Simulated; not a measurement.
# Relaxing TiAu

Computed with DFT PBEsol, scalar-relativistic, plane waves, PAW. Settings: 420 eV cutoff, 14×14×14 k-mesh, Gaussian smearing of 0.10 eV, no spin polarisation.

What was changed: biaxial strain in the a-b plane, c and atoms relaxed: +2.0 %.

Spin–orbit coupling is left out, which can shift energies with elements as heavy as these.

Input:

```yaml
crystal:
  lattice:
    - [3.2821922275, 0.0, 0.0]
    - [0.0, 3.2821922275, 0.0]
    - [0.0, 0.0, 3.1792214909]
  atoms:
    - { symbol: Ti, position: [0.5, 0.5, 0.5] }
    - { symbol: Au, position: [0.0, 0.0, 0.0] }
basis:
  ecutwfc: 420
kpoints:
  mp_grid: { grid: [14, 14, 14] }
hamiltonian:
  xc: pbesol
scf:
  occupations: { method: gaussian, width: 0.1 }
output:
  forces: true
  stress: true
  eigenvalues: true
relax:
  adjacent_minimum: "off"
  f_tol: 0.008
  max_steps: 40
  cell: { stress_tol: 0.05, fix: [a, b, gamma] }
```

F is the free energy. Steps run on the plane waves of an earlier cell, but the last one, and at times one on the way, on a freshly chosen basis, so a repeated geometry can differ a little in energy. The held parts of the cell keep their stress, so P needn't end at zero.

Steps:

| step | F − F(1) (eV) | largest force component (eV/Å) | V (Å³/atom) | P (GPa) |
| --- | --- | --- | --- | --- |
| 1 | 0.0000 | 0.000 | 17.125 | -4.17 |
| 2 | -0.0151 | 0.000 | 16.363 | 2.79 |
| 3 | -0.0172 | 0.000 | 16.585 | 0.58 |
| 4 | -0.0173 | 0.000 | 16.557 | 0.84 |
| 5 | -0.0170 | 0.000 | 16.557 | 0.84 |

Relaxed structure:

```yaml
crystal:
  lattice:
    - [3.28219, 0.00000, 0.00000]
    - [0.00000, 3.28219, 0.00000]
    - [0.00000, 0.00000, 3.07390]
  atoms:
    - { symbol: Ti, position: [0.50000, 0.50000, 0.50000] }
    - { symbol: Au, position: [0.00000, 0.00000, 0.00000] }
```

Symmetry: P4/mmm, No. 123, tetragonal system. The conventional cell has a = 3.282 Å, b = 3.282 Å, c = 3.074 Å, α = 90.00°, β = 90.00°, γ = 90.00°. Around Ti (site symmetry 4/mmm) lie 8 Au at 2.78 Å and 2 Ti at 3.07 Å. Au (site symmetry 4/mmm) has 8 Ti at 2.78 Å and 2 Au at 3.07 Å as nearest neighbours.

The run converged. The run took about 90 core-seconds.